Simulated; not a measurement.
Crystal: MnS.

```
Mn S
1.0
     0.00000    2.47346    2.47346
     2.47346    0.00000    2.47346
     2.47346    2.47346    0.00000
Mn S
1 1
Direct
  0.00000 0.00000 0.00000
  0.75000 0.75000 0.75000
```

The cell is a database's computed one.

Base run:

| Item | Value |
| --- | --- |
| Program | unnamed code |
| Functional | LDA |
| Potentials or basis | all-electron LAPW, scalar-relativistic |
| Cutoff | 344 eV (chosen from the basis error) |
| Basis error allowed | 0.001 eV/atom |
| k mesh | 9 × 9 × 9 |
| Occupations | fermi-dirac, width 0.05 eV |
| Spin | collinear spin, ferromagnetic start |
| Starting moments | [4.0, 0.0] μB |

Its results: pressure -6.9 GPa; net moment -0.14 μB per cell; site moments Mn -0.14; S +0.00 μB.

Problem. The run is repeated on the same cell with these changes: functional from LDA to r2SCAN. What comes out?

Solution. Pressure 33.9 GPa; net moment 3.72 μB per cell; site moments Mn +3.43; S +0.03 μB.

Caveats: the moment fell far below its start of 4 μB, so a state of higher moment may lie lower in energy (some runs); the starting moments weren't kept (some runs); the pressure on the cell as given is tens of GPa (some runs); a cell with one magnetic atom can't hold antiferromagnetic order, which such compounds often take (some runs).

Wall-clock times with 2 atoms in the input: LDA band structure, 7.8 s; r2SCAN band structure, 12 s. They ran on 2 threads of AMD EPYC 9R45 (Zen 5). The times give a sense of scale, and aren't a controlled comparison. The hosts were shared, so the times are rough. The program was a development build.
